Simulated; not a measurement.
Below is a relaxed structure of TiTeSe. It was relaxed at this level from a Materials Project cell.

Method: DFT PBE, scalar-relativistic, plane waves, PAW. Cutoff 420 eV, Γ-centred mesh, Gaussian smearing, no spin polarisation.

```
CELL_PARAMETERS angstrom
3.64985 0.00000 0.00000
-1.82493 3.16087 0.00000
0.00000 0.00000 6.94129
ATOMIC_POSITIONS crystal
Ti 0.00000 0.00000 0.97937
Te 0.66667 0.33333 0.24619
Se 0.33333 0.66667 0.77444
```

Formation energies are uncorrected and refer to the elements' standard structures at the same level.

Task: What space group does it have?

Result: P3m1 (No. 156), with Te and Se ordered on cadmium iodide sites. Conventional cell: a = 3.650 Å, c = 6.941 Å. Around Ti lie 3 Se at 2.54 Å and 3 Te at 2.81 Å; around Te lie 3 Ti at 2.81 Å; Se is surrounded by 3 Ti at 2.54 Å.

Task: What is its formation energy per atom?

Result: −0.93 eV/atom. A negative formation energy is needed for stability but isn't enough: competing phases decide.

Task: Is it a metal?

Result: Yes, bands cross the Fermi level on the 12×12×8 mesh.

The last run used a 12×12×8 mesh (in the run's order of axes) for its 3-atom cell and Gaussian smearing of 0.10 eV. Weakly bound directions are ill-defined at this level, which has no dispersion term. Spin–orbit coupling, which can matter for Te, is left out. The reference forms of Se and Te are held partly by dispersion forces, which this level lacks. A structure relaxed within its symmetry needn't be a true minimum.

Wall-clock times with 3 atoms in the input, where recorded: PBE single point, 22 s; PBE cell relaxation, 4 min. They ran on one thread of Arm Neoverse V1. Launch command: `dft run input.yaml --threads 1 --pin off --max-ram 2560MiB --backend cpu --events-out ev --progress --plain --runs-dir out`. Each time covers all that its run computed. The hosts were shared, and the program was a development build.
